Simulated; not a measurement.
The cell is COD entry 1509387, as deposited and not checked against the literature; nothing was relaxed. The listed cell was then made from it by scaling, straining or moving an atom.

An input for AgI: DFT, PBEsol, all-electron PAW with datasets made for the crystal, scalar-relativistic.

Command: `dft run input.yaml --threads 1 --pin off --max-ram 6144MiB --backend cpu --events-out ev --progress --plain --runs-dir out` The run took 9.4 s on 1 thread of Intel(R) Xeon(R) 6975P-C (Granite Rapids), with other jobs on the host, peak memory 0.66 GiB.

```yaml
crystal:
  lattice:
    - [4.58, -0.0458, -0.0458]
    - [-0.0458, 4.58, -0.0458]
    - [-0.06, -0.06, 6.0]
  atoms:
    - { symbol: Ag, position: [0.0, 0.0, 0.0] }
    - { symbol: Ag, position: [0.5, 0.5, 0.0] }
    - { symbol: I, position: [0.5, 0.0, 0.3] }
    - { symbol: I, position: [0.0, 0.5, 0.7] }
kpoints:
  mp_grid: { grid: [5, 5, 4] }
scf:
  occupations: { method: fermi_dirac, width: 0.01 }
hamiltonian:
  xc: pbesol
  pseudopotentials: { kind: all_electron, datasets: crystal }
output:
  forces: true
  stress: true
  eigenvalues: true
  efg: { contact_densities: true }
```

Set-up and iterations as logged by the program (the results part is left out, to be predicted):

```
hamiltonian.pseudopotentials.datasets: crystal makes datasets for this crystal and solves the spheres of its atoms anew in each pass: cutoff 240.0 eV, the density's 960.0 eV; for an error of 0.50 meV an atom under PBE, 2.0 meV for the cell; an energy difference from a run of another recipe may be off by several times the error for the cell, under r2SCAN by more, where some 0.1 meV an atom stays at smaller errors; Ag in spheres of 1.376 Å, 11 of its electrons in bands, 8 on its site; I in spheres of 1.376 Å, 7 of its electrons in bands, 10 on its site; only band paths and densities of states list, in semicore columns, the levels of the semicore shells that are solved separately: 4s of Ag, 4p of Ag, 4d of I
Engine: dft
Pseudopotentials: kind: all_electron
Pseudopotential: Ag, paw, valence charge 19, recommended cutoff 240 eV (normal), Koelling and Harmon's equation, gaussian nucleus
Pseudopotential: I, paw, valence charge 17, recommended cutoff 240 eV (normal), Koelling and Harmon's equation, gaussian nucleus
Functional definition: PBEsol
  exchange = pbesol_x
  correlation = pbesol_c
Crystal: 4 atoms, lattice volume = 125.820 Å³
Basis set: ecut = 240 eV, 1047 PW (Γ), exchange–correlation on 48×48×64 points (8 copies of the dense FFT grid, shifted against one another)
Bands: 22, of which v1, the nominal top of the filled ones, is band 18 counted from 1 (17 counted from 0)
Symmetry: 4 space group operations
Space group: C2/m (ITA 12), of the structure as read, at distance tolerance 5.0e-5 Å
k-points: 33 of 100
Non-local potential: Ag, projectors of the file, l = 0: 1, l = 1: 1, l = 2: 2
Non-local potential: I, projectors of the file, l = 0: 1, l = 1: 1
PAW form: soft (Blöchl's): semilocal exchange-correlation on the pseudo side does not see the compensation charge
PAW one-centre angular grid: Ag, 590 points (default); XC on its mesh's 1875 points in the sphere
PAW one-centre angular grid: I, 110 points (default); XC on its mesh's 1859 points in the sphere
Initial density: superposition of atomic densities (neutral atoms: chi_scale 0, normalization atom)
Initial wavefunctions: pseudopotential atomic-orbital guess
Functional: x = pbesol(κ = 0.804, μ = 0.12345679012345678), c = pbesol(β = 0.046)
iter 1 solved again at ethr=3.37e-3 eV; its pass at ethr=1.00e-1 eV (dr2=1.21e0 eV) is discarded
SCF iter   1: F=—  HF=-676299.546118 eV  |F-HF|=—  |Δ(HF+E_count)|=         —  Δρ=2.35e-2  dr2=1.06e0  ethr=3.37e-3  ⟨swp⟩=4.9  Hψ=3950  notcnv=0
SCF iter   2: F=—  HF=-676299.307462 eV  |F-HF|=—  |Δ(HF+E_count)|=   2.39e-1  Δρ=7.93e-3  dr2=1.09e-1  ethr=2.94e-3  ⟨swp⟩=3.0  Hψ=1581  notcnv=0  defer=1
SCF iter   3: F=—  HF=-676299.271588 eV  |F-HF|=—  |Δ(HF+E_count)|=   3.59e-2  Δρ=3.67e-3  dr2=2.05e-2  ethr=3.02e-4  ⟨swp⟩=3.5  Hψ=1925  notcnv=0  defer=7
SCF iter   4: F=—  HF=-676299.273857 eV  |F-HF|=—  |Δ(HF+E_count)|=   2.27e-3  Δρ=2.10e-3  dr2=4.80e-3  ethr=5.69e-5  ⟨swp⟩=3.2  Hψ=2032  notcnv=0  defer=5
SCF iter   5: F=—  HF=-676299.274927 eV  |F-HF|=—  |Δ(HF+E_count)|=   1.07e-3  Δρ=1.04e-3  dr2=1.24e-3  ethr=1.33e-5  ⟨swp⟩=2.4  Hψ=1467  notcnv=0  defer=7
iter 6 solved again at ethr=1.32e-7 eV; its pass at ethr=3.43e-6 eV (dr2=4.74e-5 eV) is discarded
SCF iter   6: F=—  HF=-676299.274940 eV  |F-HF|=—  |Δ(HF+E_count)|=   1.26e-5  Δρ=1.79e-4  dr2=4.78e-5  ethr=1.32e-7  ⟨swp⟩=3.1  Hψ=3252  notcnv=0  defer=3
SCF iter   7: F=—  HF=-676299.274987 eV  |F-HF|=—  |Δ(HF+E_count)|=   4.77e-5  Δρ=9.59e-5  dr2=1.22e-5  ethr=1.32e-7  ⟨swp⟩=2.7  Hψ=1356  notcnv=0  defer=3
SCF iter   8: F=—  HF=-676299.274994 eV  |F-HF|=—  |Δ(HF+E_count)|=   6.44e-6  Δρ=2.22e-5  dr2=9.26e-7  ethr=3.38e-8  ⟨swp⟩=3.1  Hψ=1520  notcnv=0  defer=3
SCF iter   9: F=—  HF=-676299.274994 eV  |F-HF|=—  |Δ(HF+E_count)|=   8.37e-7  Δρ=1.09e-5  dr2=2.63e-7  ethr=2.57e-9  ⟨swp⟩=3.1  Hψ=1765  notcnv=0  defer=2
SCF iter  10: F=-676299.274995 eV  HF=-676299.274995 eV  |F-HF|=2.05e-8  |Δ(HF+E_count)|=   1.31e-7  Δρ=2.95e-6  dr2=2.11e-8  ethr=7.31e-10  ⟨swp⟩=3.0  Hψ=1480  notcnv=0  defer=1
```

Q: What pressure will this run report?

A: -2.17 GPa (positive in compression).

Q: How large will the largest force be?

A: 0.475 eV/Å.
